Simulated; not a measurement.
# Mn3AlC (Pm-3m): reference runs

Reference runs on Mn3AlC: the cell as given and a disturbed copy.

All numbers are computed with an electronic-structure code; they aren't measurements. Logs are shortened: lines on timing, memory, paths and dates and some standing lists are left out, and cuts for length are marked.

## Step 1: The structure

It takes space group Pm-3m (No. 221, cubic). Conventional cell: a = 3.961 Å, b = 3.961 Å, c = 3.961 Å, α = 90.00°, β = 90.00°, γ = 90.00°. Mn (site symmetry 4/mmm) has 2 C at 1.98 Å as nearest neighbours. Al (site symmetry m-3m) is surrounded by 12 Mn at 2.80 Å. C (site symmetry m-3m) has 6 Mn at 1.98 Å as nearest neighbours.

The cell comes from a database or a generator and needn't be the stable form of this composition.

## Step 2: Single point, PBE, collinear spin, ferromagnetic start

Input file input.yaml:

```yaml
crystal:
  lattice:
    - [3.96074753, 0.0, 0.0]
    - [0.0, 3.96074753, 0.0]
    - [0.0, 0.0, 3.96074753]
  atoms:
    - { symbol: Mn, position: [0.5, 0.0, 0.5], spin: 4.0 }
    - { symbol: Mn, position: [0.5, 0.5, 0.0], spin: 4.0 }
    - { symbol: Mn, position: [0.0, 0.5, 0.5], spin: 4.0 }
    - { symbol: Al, position: [0.0, 0.0, 0.0] }
    - { symbol: C, position: [0.5, 0.5, 0.5] }
hamiltonian:
  xc: pbe
  pseudopotentials: { kind: paw }
magnetization:
  spin_polarized: true
kpoints:
  mp_grid: { grid: [7, 7, 7] }
scf:
  occupations: { method: fermi_dirac, width: 0.05 }
output:
  forces: true
  stress: true
  eigenvalues: true
```

Potentials or basis: built-in PAW.

Started as:

```
> dft run input.yaml --threads 2 --pin off --max-ram 5120MiB --backend cpu --events-out ev --progress --plain --runs-dir out
```

The program printed:

```text
Warning: RAYON_NUM_THREADS=2 ignored (pool sized by the plan → 2); use --threads N
Engine: dft, aarch64-unknown-linux-gnu
Pseudopotentials: kind: paw
Pseudopotential: Mn, paw, valence charge 15, recommended cutoff 420 eV (normal), Mn.paw
Pseudopotential: Al, paw, valence charge 3, recommended cutoff 420 eV (normal), Al.paw
Pseudopotential: C, paw, valence charge 4, recommended cutoff 420 eV (normal), C.paw
Functional definition: PBE
  parameter kappa = 0.804
  parameter beta = 0.06672455060314922
  exchange = pbe_x(kappa = kappa, mu = beta*pi^2/3)
  correlation = pbe_c(beta = beta)
Crystal: 5 atoms, lattice volume = 62.134 Å³
Basis set: ecut = 420 eV, 1213 PW (Γ), exchange–correlation on 54×54×54 points (8 copies of the dense FFT grid, shifted against one another)
Bands: 39, of which v1, the nominal top of the filled ones, is band 26 counted from 1 (25 counted from 0)
Symmetry: 48 space group operations
Space group: Pm-3m (ITA 221), of the structure as read, at distance tolerance 4.0e-5 Å
Magnetic group: BNS 221.92 (UNI 1594), of the structure as read, at distance tolerance 4.0e-5 Å
k-points: 20 of 343
Non-local potential: Mn, projectors of the file, l = 0: 3, l = 1: 2, l = 2: 3, l = 3: 1
Non-local potential: Al, projectors of the file, l = 0: 2, l = 1: 2, l = 2: 1
Non-local potential: C, projectors of the file, l = 0: 2, l = 1: 2, l = 2: 1
PAW form: soft (Blöchl's): semilocal exchange-correlation on the pseudo side does not see the compensation charge
PAW one-centre angular grid: Mn, 590 points (default); XC on 64 Gauss nodes
PAW one-centre angular grid: Al, 110 points (default); XC on 64 Gauss nodes
PAW one-centre angular grid: C, 110 points (default); XC on 64 Gauss nodes
Initial density: superposition of atomic densities (chi_scale 0.1, normalization cell, long waves kept (reshape's long-wave potential 0.01 eV rms))
Starting moments: Σ|m| = 12 μB on 3 of 5 sites
Initial wavefunctions: pseudopotential atomic-orbital guess
Functional: x = pbe(κ = 0.804, μ = 0.2195149727645171), c = pbe(β = 0.06672455060314922)
SCF iter   1: F=—  HF=-12486.000845 eV  |F-HF|=—  |Δ(HF+E_count)|=         —  Δρ=1.30e-1 (↑1.30e-1 ↓9.21e-2)  dr2=4.69e0  dr2_m=6.46e0  M=6.956 μB ∫|m|=7.628 μB  β_m=0.30  ethr=3.10e-3  ⟨swp⟩=6.1  Hψ=5504  notcnv=0  defer=3
Mixer restart at iter 1: flushing history
preconditioner: auto → Kerker (q_TF=auto, 2.649 Å⁻¹)  [metal: Δε(μ)=0.036 eV  Ē_g=7.769 eV  σ=0.050 eV  W_gap=0.18  n_scr=18 (ndim 8)  ℏωp=24.9 eV  f_vac=0.000  D(μ)=5.97/eV (n_scr^D=80)]
spin=Collinear: Kerker preconditioning applied to the charge; magnetization (m = ρ↑ − ρ↓) channel mixes plain (no charge-response kernel on spin).
SCF iter   2: F=—  HF=-12483.966635 eV  |F-HF|=—  |Δ(HF+E_count)|=    2.03e0  Δρ=5.72e-2 (↑5.05e-2 ↓5.72e-2)  dr2=1.40e0  dr2_m=1.49e0  M=7.728 μB ∫|m|=8.467 μB  β_m=0.42  ethr=3.10e-3  ⟨swp⟩=2.1  Hψ=2285  notcnv=0  defer=140
SCF iter   3: F=—  HF=-12485.016241 eV  |F-HF|=—  |Δ(HF+E_count)|=         —  Δρ=4.65e-2 (↑3.87e-2 ↓4.65e-2)  dr2=3.77e-1  dr2_m=1.00e0  M=6.969 μB ∫|m|=7.853 μB  β_m=0.42  ethr=2.68e-3  ⟨swp⟩=2.5  Hψ=2267  notcnv=0  defer=140
Mixer restart at iter 3: flushing history
SCF iter   4: F=—  HF=-12485.343333 eV  |F-HF|=—  |Δ(HF+E_count)|=         —  Δρ=3.96e-2 (↑3.10e-2 ↓3.96e-2)  dr2=3.04e-1  dr2_m=6.84e-1  M=6.566 μB ∫|m|=7.495 μB  β_m=0.42  ethr=7.26e-4  ⟨swp⟩=2.0  Hψ=2189  notcnv=0  defer=148
Mixer restart at iter 4: flushing history
SCF iter   5: F=—  HF=-12485.490355 eV  |F-HF|=—  |Δ(HF+E_count)|=   1.47e-1  Δρ=3.02e-2 (↑2.39e-2 ↓3.02e-2)  dr2=2.12e-1  dr2_m=4.00e-1  M=6.338 μB ∫|m|=7.281 μB  β_m=0.51  ethr=5.85e-4  ⟨swp⟩=2.0  Hψ=1887  notcnv=0  defer=148
SCF iter   6: F=—  HF=-12485.521264 eV  |F-HF|=—  |Δ(HF+E_count)|=         —  Δρ=2.36e-3 (↑2.36e-3 ↓2.01e-3)  dr2=2.61e-2  dr2_m=2.64e-4  M=6.085 μB ∫|m|=7.017 μB  β_m=0.71  ethr=4.08e-4  ⟨swp⟩=2.5  Hψ=2571  notcnv=0  defer=150
Mixer restart at iter 6: flushing history
SCF iter   7: F=—  HF=-12485.515527 eV  |F-HF|=—  |Δ(HF+E_count)|=   5.74e-3  Δρ=1.78e-3 (↑1.78e-3 ↓1.16e-3)  dr2=8.25e-3  dr2_m=2.04e-4  M=6.077 μB ∫|m|=7.006 μB  β_m=0.72  ethr=5.02e-5  ⟨swp⟩=2.0  Hψ=2063  notcnv=0  defer=146
SCF iter   8: F=—  HF=-12485.514561 eV  |F-HF|=—  |Δ(HF+E_count)|=   9.66e-4  Δρ=8.33e-4 (↑8.33e-4 ↓3.41e-4)  dr2=4.90e-4  dr2_m=1.09e-4  M=6.082 μB ∫|m|=7.014 μB  β_m=0.74  ethr=1.59e-5  ⟨swp⟩=2.0  Hψ=2419  notcnv=0  defer=146
SCF iter   9: F=—  HF=-12485.514417 eV  |F-HF|=—  |Δ(HF+E_count)|=   1.44e-4  Δρ=3.77e-4 (↑3.77e-4 ↓2.89e-4)  dr2=2.56e-4  dr2_m=2.14e-6  M=6.076 μB ∫|m|=7.007 μB  β_m=0.76  ethr=9.42e-7  ⟨swp⟩=2.5  Hψ=2568  notcnv=0  defer=142
SCF iter  10: F=—  HF=-12485.514430 eV  |F-HF|=—  |Δ(HF+E_count)|=   1.30e-5  Δρ=1.83e-4 (↑1.83e-4 ↓8.68e-5)  dr2=1.87e-5  dr2_m=5.42e-6  M=6.080 μB ∫|m|=7.013 μB  β_m=0.88  ethr=4.92e-7  ⟨swp⟩=2.4  Hψ=2249  notcnv=0  defer=142
SCF iter  11: F=—  HF=-12485.514411 eV  |F-HF|=—  |Δ(HF+E_count)|=   1.97e-5  Δρ=5.76e-5 (↑4.48e-5 ↓5.76e-5)  dr2=3.22e-6  dr2_m=7.01e-7  M=6.080 μB ∫|m|=7.013 μB  β_m=0.94  ethr=3.60e-8  ⟨swp⟩=2.0  Hψ=2086  notcnv=0  defer=142
SCF iter  12: F=—  HF=-12485.514410 eV  |F-HF|=—  |Δ(HF+E_count)|=   4.78e-7  Δρ=1.97e-5 (↑1.49e-5 ↓1.97e-5)  dr2=4.41e-7  dr2_m=6.79e-8  M=6.080 μB ∫|m|=7.013 μB  β_m=0.97  ethr=6.20e-9  ⟨swp⟩=2.1  Hψ=1946  notcnv=0  defer=142
SCF iter  13: F=—  HF=-12485.514410 eV  |F-HF|=—  |Δ(HF+E_count)|=   3.40e-8  Δρ=4.77e-6 (↑4.77e-6 ↓4.44e-6)  dr2=1.38e-8  dr2_m=7.75e-9  M=6.080 μB ∫|m|=7.014 μB  β_m=0.98  ethr=8.49e-10  ⟨swp⟩=2.0  Hψ=2004  notcnv=0  defer=142
SCF iter  14: F=-12485.514410 eV  HF=-12485.514410 eV  |F-HF|=8.68e-10  |Δ(HF+E_count)|=   5.21e-9  Δρ=6.75e-7 (↑5.26e-7 ↓6.75e-7)  dr2=1.10e-9  dr2_m=2.75e-11  M=6.080 μB ∫|m|=7.014 μB  ethr=2.65e-11  ⟨swp⟩=7.6  Hψ=5818  notcnv=0
SCF 1 converged in 14 iterations: F = -12485.514410 eV  dr2 = 1.10e-9
SCF converged after 14 iterations
Magnetization: 6.0803 μB (29.0401 up, 22.9599 down)
Absolute magnetization: 7.0137 μB (∫|ρ↑−ρ↓|, with the PAW one-centre terms)
Spin contamination: 0.1553 ħ² per cell (⟨S²⟩ above its minimum at these occupations)
Per-site moments (μB) at R_I (Å): [(1.9032098534968582, 0.8169041780625), (1.9032098534968591, 0.8169041780625), (1.9032098534968576, 0.8169041780625), (-0.1502354030279785, 1.1552769677752333), (-0.1851897815377855, 0.8169041780625)]
Free energy (F): -12485.514410 eV
Harris-Foulkes:  -12485.514410 eV  (|F-HF|=8.68e-10)
Internal energy: -12485.474657 eV  (E = F + TS)
E sigma→0 (E₀):  -12485.494533 eV
Entropy (-TS):   -0.039753 eV (-7.951 meV/atom)
Fermi energy:    13.638496 eV
--- Per-component energies (eV) ---
  E_band       = -725.476938
  E_kinetic    = 1025.977253
  E_local      = -6825.770155  (includes V_loc(G=0)·N_el)
  E_nonlocal   = 760.098005
  E_hartree    = 2872.704461
  E_xc         = -428.694013
  E_vxc        = -524.994592  (∫ρ·V_xc dr)
  E_paw        = -4466.265335  (= ΣΔE_a)
  E_vpaw       = -906.198036  (= ΣTr[D̂ρ^β])
  E_aug_tail   = -0.000025  (compensation charges beyond the density's cutoff)
  E_ewald      = -5423.524847
  E_smearing   = -0.039753  (= −TS)
  E_closure    = 0.000000  (closes the sum)
  Σ components = -12485.514410   (vs F -12485.514410, Δ=0.00e0)
--- Forces (eV/Å), atoms counted from 1 ---
  atom   1  Mn     0.00000000    -0.00000000     0.00000000
  atom   2  Mn     0.00000000    -0.00000000     0.00000000
  atom   3  Mn     0.00000000     0.00000000    -0.00000000
  atom   4  Al    -0.00000000    -0.00000000    -0.00000000
  atom   5  C      0.00000000     0.00000000     0.00000000
  max |Σ_I F_I| component: 2.51e-28 eV/Å
--- Stress (GPa, compression-positive) ---
      -15.085976      -0.000000       0.000000
       -0.000000     -15.085976       0.000000
        0.000000      -0.000000     -15.085976
  P = ⅓ Tr σ = -15.0860 GPa (-150.860 kbar)
--- Band table (eV; the first three rows and the last of 40) ---
  k-point 0 ↑: bands = ["-66.6776", "-66.6434", "-66.6434", "-35.4915", "-35.4915", "-35.4915", "-35.4156", "-35.4156", "-35.4156", "-35.3244", "-35.3244", "-35.3244", "0.6795", "6.1618", "10.2910", "10.2910", "10.2910", "10.3147", "10.3147", "10.6062", "10.6062", "10.6062", "12.2001", "12.2001", "12.2001", "12.5688", "12.5688", "13.3496", "13.5931", "13.5931", "13.5931", "16.5414", "16.5414", "16.5414", "16.5582", "18.8752", "18.8752", "23.5819", "24.6001"]
  k-point 1 ↑: bands = ["-66.6761", "-66.6449", "-66.6434", "-35.4872", "-35.4872", "-35.4847", "-35.4168", "-35.4168", "-35.4159", "-35.3318", "-35.3276", "-35.3276", "0.8085", "6.2615", "9.6887", "10.0942", "10.0942", "10.3412", "10.4489", "10.5033", "10.6569", "10.6569", "12.1411", "12.2546", "12.2546", "12.5447", "12.5726", "13.2624", "13.5933", "13.7142", "13.7142", "16.1683", "16.7340", "16.7340", "16.9130", "18.8981", "19.6272", "23.3399", "23.3399"]
  k-point 2 ↑: bands = ["-66.6720", "-66.6489", "-66.6433", "-35.4762", "-35.4762", "-35.4664", "-35.4205", "-35.4205", "-35.4165", "-35.3515", "-35.3349", "-35.3349", "1.1357", "6.4188", "8.7718", "9.8082", "9.8082", "10.1433", "10.4679", "10.6430", "10.6430", "10.8050", "11.9943", "12.1820", "12.3257", "12.3257", "12.5725", "13.0211", "13.5937", "14.0445", "14.0445", "16.2395", "16.9767", "17.1922", "17.1922", "18.9692", "21.2463", "21.8830", "21.8831"]
  k-point 19 ↓: bands = ["-64.3035", "-64.3016", "-64.3016", "-33.5930", "-33.3543", "-33.3543", "-33.0146", "-33.0136", "-33.0136", "-32.8814", "-32.8814", "-32.8805", "2.8498", "7.6032", "7.6074", "7.6074", "8.5463", "11.4366", "11.5260", "11.5260", "13.1752", "13.1752", "13.2518", "13.5221", "13.5221", "13.6357", "14.8976", "14.8976", "15.5484", "15.5710", "15.5710", "17.0066", "17.2108", "17.2108", "17.4556", "22.5030", "22.9210", "22.9210", "25.5491"]
```

Wall time 7.2 s (2 threads of Arm Neoverse V1, shared host); peak memory 0.41 GiB.

What came out:

| Quantity | Value |
| --- | --- |
| Free energy | -12485.5144 eV |
| Pressure | -15.1 GPa |
| Band gap on the k mesh | none (metal or under the smearing width) |
| Net moment | 6.08 μB per cell |
| Absolute moment | 7.01 μB per cell |
| Site moments | Mn +1.90; Al -0.15; C -0.19 μB |

Caveat: so large a pressure means that the cell lies far from this level's equilibrium, or that cutoff or potentials fall short.

## Step 3: Single point, PBE, collinear spin, ferromagnetic start (atoms moved at random, drawn with an rms of 0.05 Å)

Input file input.yaml:

```yaml
crystal:
  lattice:
    - [3.96074753, 0.0, 0.0]
    - [0.0, 3.96074753, 0.0]
    - [0.0, 0.0, 3.96074753]
  atoms:
    - { symbol: Mn, position: [0.494685, 0.008985, 0.50693], spin: 4.0 }
    - { symbol: Mn, position: [0.499379, 0.487972, 0.01323], spin: 4.0 }
    - { symbol: Mn, position: [0.001854, 0.494935, 0.506265], spin: 4.0 }
    - { symbol: Al, position: [0.013501, -0.00316, 0.003924] }
    - { symbol: C, position: [0.505378, 0.48959, 0.51513] }
hamiltonian:
  xc: pbe
  pseudopotentials: { kind: paw }
magnetization:
  spin_polarized: true
kpoints:
  mp_grid: { grid: [7, 7, 7] }
scf:
  occupations: { method: fermi_dirac, width: 0.05 }
output:
  forces: true
  stress: true
  eigenvalues: true
```

Potentials or basis: built-in PAW.

Started as:

```
> dft run input.yaml --threads 2 --pin off --max-ram 5120MiB --backend cpu --events-out ev --progress --plain --runs-dir out
```

It took 85 s on 2 threads of Arm Neoverse V1, shared host; peak memory 0.81 GiB.

It converged, with:

```
Free energy            : -12485.4498 eV
Pressure               : -14.5 GPa
Largest force          : 1.346 eV/Å
Band gap on the k mesh : none (metal or under the smearing width)
Net moment             : 6.08 μB per cell
Absolute moment        : 7.00 μB per cell
Site moments           : Mn +1.83, +1.91; Al -0.14; C -0.18 μB
```

Forces in eV/Å, atoms in the order of the input:
```
Mn   0.184 -1.333  0.035
Mn   0.073  0.316 -0.070
Mn   0.077  0.133  0.057
Al  -0.235 -0.077  0.099
C   -0.099  0.962 -0.122
```

Stress tensor (GPa, compression positive):
```
-14.56   0.28  -0.04
  0.28 -14.33   0.13
 -0.04   0.13 -14.56
```

Levels at points of the mesh, in eV from the Fermi level:
Spin up:
```tsv
k point	band 25	band 26	band 27	band 28	band 29	band 30	band 31	band 32	band 33	band 34
(0.00, 0.00, 0.00)	-1.42	-1.07	-1.06	-0.28	-0.05	-0.04	-0.04	2.75	2.93	2.94
```
Spin down:
```csv
k point,band 21,band 22,band 23,band 24,band 25,band 26
"(0.00, 0.00, 0.00)",-1.82,-1.80,0.79,0.80,0.82,0.85
```
